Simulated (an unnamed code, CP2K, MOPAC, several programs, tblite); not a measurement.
Energy against volume for a 2-atom cell of RbBr (Pm-3m) from a materials database, at fixed shape and fractional coordinates, computed by several methods (PBE and r2SCAN, where shown, with plane waves in the unnamed code); the cell shown is that of r2SCAN. The symmetry is Pm-3m (No. 221, cubic); a = 4.124 Å in the conventional setting, 35.08 Å³ an atom. Around Rb lie 8 Br at 3.57 Å; around Br lie 8 Rb at 3.57 Å. (Simulation; spin polarisation is off.) Energies count from each curve's lowest point; fits are third-order Birch-Murnaghan.

```yaml
crystal:
  lattice:
    - [4.12425, 0.00000, 0.00000]
    - [0.00000, 4.12425, 0.00000]
    - [0.00000, 0.00000, 4.12425]
  atoms:
    - { symbol: Rb, position: [0.00000, 0.00000, 0.00000] }
    - { symbol: Br, position: [0.50000, 0.50000, 0.50000] }
```

**Question.** PBE, on the shape of its own relaxed cell, gives
```
V (Å³/atom)  E (meV/atom)
     34.645          7.12
     35.751          1.81
     36.857          0.00
     37.962          1.11
     39.068          4.68
```
What equilibrium volume and bulk modulus follow?

**Answer.** V₀ = 36.96 Å³ an atom and B₀ = 14 GPa.

GFN2-xTB (tblite), on the shape of the cell shown, as a cluster of 16 atoms at the zone centre:
```csv
V (Å³/atom),E (meV/atom)
30.867,304.11
32.971,191.36
35.076,108.61
37.180,46.56
39.285,0.00
```
The lowest point is an end point, so the minimum isn't bracketed.

r2SCAN, on the shape of its own relaxed cell:
```
V (Å³/atom)  E (meV/atom)
     32.971          8.40
     34.023          2.14
     35.076          0.00
     36.128          1.30
     37.180          5.49
```
V₀ = 35.17 Å³ an atom and B₀ = 17 GPa.

PBE/SZV (CP2K), on the shape of the cell shown:

| V (Å³/atom) | E (meV/atom) |
| --- | --- |
| 30.867 | 154.79 |
| 32.971 | 78.08 |
| 35.076 | 32.02 |
| 37.180 | 7.99 |
| 39.285 | 0.00 |

The lowest point is an end point, so the minimum isn't bracketed.

PM7 (MOPAC), on the shape of the cell shown, as a cluster of 16 atoms at the zone centre:
```
V (Å³/atom)  E (meV/atom)
     30.867        990.47
     32.971        335.03
     35.076        451.44
     37.180          0.00
     39.285        249.47
```
This method gives a far smaller gap than DFT in a full basis, or none.
The points scatter about a smooth fit, a numerical artefact, so no fit is quoted.

Spin-orbit coupling is left out.

Wall times, where recorded: PBE single point in the unnamed code (5 runs, 2 atoms), 0.55 to 0.59 s each on 2 threads; r2SCAN single point in the unnamed code (5 runs, 2 atoms), 1.3 to 1.5 s each on 2 threads. They ran on Arm Neoverse V2. Each time covers all that its run computed. The hosts were shared, and the unnamed code was a development build.
